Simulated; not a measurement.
LaSe:

```
La Se
1.0
     0.00000    3.03000    3.03000
     3.03000    0.00000    3.03000
     3.03000    3.03000    0.00000
La Se
1 1
Direct
  0.00000 0.00000 0.00000
  0.50000 0.50000 0.50000
```

| Quantity | Value |
| --- | --- |
| Program | unnamed code |
| Task | relaxation of cell and atoms |
| Functional | PBEsol |
| Potentials or basis | built-in PAW |
| Cutoff | 420 eV (not typed: the program's choice for these potentials) |
| k mesh | 8 × 8 × 8 |
| Occupations | fermi-dirac, width 0.05 eV |
| Spin | no spin polarisation |

At the start: volume 27.82 Å³/atom.

Problem. Where does the relaxation end?

Solution. It ends after 4 steps and the volume is 27.28 Å³/atom (-1.9 %); space group Fm-3m (No. 225, to 0.05 Å).

Step by step:
```csv
step,energy change (eV),largest force (eV/Å),volume (Å³)
1,0.0000,0.0000,55.64
2,-0.0049,0.0000,54.60
3,-0.0050,0.0000,54.56
4,-0.0049,0.0000,54.56
```

Final structure:
```xyz
2
Lattice="0.0000 3.0104 3.0104 3.0104 0.0000 3.0104 3.0104 3.0104 0.0000" Properties=species:S:1:pos:R:3 pbc="T T T"
La    0.0000    0.0000    0.0000
Se    3.0104    3.0104    3.0104
```

Caveat: the plane-wave basis is chosen anew once the cell has moved, so the energies of steps on either side of that aren't comparable; the PAW data sets come from PBE, with cores solved anew for the run's functional, which leaves a small shift of forces and pressure.

The PBEsol cell relaxation behind this (2 atoms in its input) needed 2.4 s of wall time on 2 threads of Intel Xeon 6975P-C (Granite Rapids), with a peak memory of 0.4 GiB. Launch command: `dft run input.yaml --threads 2 --pin off --max-ram 5632MiB --backend cpu --events-out ev --progress --plain --runs-dir out`. The host was shared, and the program was a development build.
